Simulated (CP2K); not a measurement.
ZrO2:

```
Zr O
1.0
     4.86771    0.00000    0.00000
     0.00000    4.86771    0.00000
     0.00000    0.00000    3.25880
Zr O
2 4
Direct
  0.50000 0.50000 0.50000
  0.00000 0.00000 0.00000
  0.30560 0.69440 0.00000
  0.80560 0.80560 0.50000
  0.19440 0.19440 0.50000
  0.69440 0.30560 0.00000
```

Measurements of this composition are mostly on another form, of space group No. 14.

Program: CP2K 2026.2. Alike in all runs: potentials or basis POTENTIAL_UZH Zr GTH-PBE-q12, O GTH-PBE-q6; DZVP-MOLOPT-PBE-GTH basis; no spin polarisation; cell as given; k mesh 6 × 6 × 8; smearing fermi-dirac 0.05 eV.

**Question.** Order these runs on this cell by their band gap on the k mesh, lowest first.
A. level r2SCAN; points a segment of the path (NPOINTS) 10; bands added on the path 4
B. level PBEsol; points a segment of the path (NPOINTS) 10; bands added on the path 4
C. level OLYP

**Answer.** B (3.51 eV), C (3.69 eV), A (4.07 eV).

Caveats: the basis of atomic orbitals isn't converged, which shifts pressures, moduli and gaps.

A k mesh can miss the band edges.

Wall times with 6 atoms in the input: OLYP single point, 74 s; PBEsol band structure, 78 s; r2SCAN band structure, 3.4 min. They ran on one thread of Arm Neoverse V1. Launch command of the longest: `OMP_NUM_THREADS=1 cp2k.psmp -i zro2_bands.inp -o zro2_bands.out`. Each time covers all that its run computed. The hosts were shared with other jobs.
